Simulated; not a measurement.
## TiO₂: ideal shear of a crystal plane

The calculation used DFT r2SCAN, scalar-relativistic, plane waves, PAW. The runs took a 500 eV cutoff, a Γ-centred 6×6×3 mesh and Gaussian smearing (0.05 eV). No spin polarisation. Energies are free energies at this smearing, counted from the undisturbed cell; pressure is positive in compression.

The starting cell (relaxed at this level):

```xyz
12
Lattice="-3.7779 0.0000 0.0000 0.0000 -3.7779 0.0000 0.0000 0.0000 9.5828" Properties=species:S:1:pos:R:3 pbc="T T T"
Ti    0.0000    0.0000    8.3849
Ti   -1.8890   -1.8890    3.5935
Ti   -1.8890    0.0000    5.9892
Ti    0.0000   -1.8890    1.1978
O    -1.8890   -1.8890    5.5801
O     0.0000    0.0000    0.7887
O    -1.8890    0.0000    7.9758
O     0.0000   -1.8890    3.1844
O    -1.8890    0.0000    4.0027
O     0.0000   -1.8890    8.7941
O     0.0000    0.0000    6.3984
O    -1.8890   -1.8890    1.6070
```

The cut lies on the cell's a–b face, a (0 0 1) plane (indices in the standard cell, whose axes needn't be the Cartesian ones shown) of area 14.27 Å², between layers 1.58 Å apart. Vector c is tilted by f times 0·a + 1·b (length 3.778 Å) with the atoms' Cartesian places fixed: one unrelaxed fault a cell. The traction is dγ/du, the slope of γ against the slip u in Å. Some rows repeat others by symmetry and weren't run.

```csv
f,γ (mJ/m²),traction (GPa)
0.0000,0,0.0
0.1000,799,41.8
0.2000,3014,71.2
0.3000,5760,70.3
0.4000,8092,51.1
0.5000,9425,0.0
0.6000,8092,-51.1
0.7000,5760,-70.3
0.8000,3014,-71.2
0.9000,799,-41.8
```

**Question.** Read off the first barrier and the stress needed to climb it, and compare with Frenkel's sinusoid.

**Answer.** The first sampled maximum lies at f = 0.500, a slip of 1.89 Å, with γ ≈ 9425 mJ/m², which stands in for the unstable fault energy γ_us, and the steepest sampled slope before it is 71.2 GPa. A sinusoid γ = γ_us sin²(πu/λ) with its maximum there has λ = 3.78 Å and a largest slope πγ_us/λ = 78.4 GPa (1 mJ/m² per Å = 0.01 GPa).

**Question.** Is there a metastable fault on this line?

**Answer.** Apart from points where γ returns to about zero, no local minimum shows among the samples, so at this sampling the line offers no fault for a dislocation to split on; a fault can still lie off the line.

The cut is rigid; relaxing the faces lowers these energies and usually the stresses.

The gap closes along the scan, which can put kinks into the curve.

Cost: 6 runs of about 2.5 core-minutes in all, on Intel Xeon 6975P-C (Granite Rapids) (shared hosts).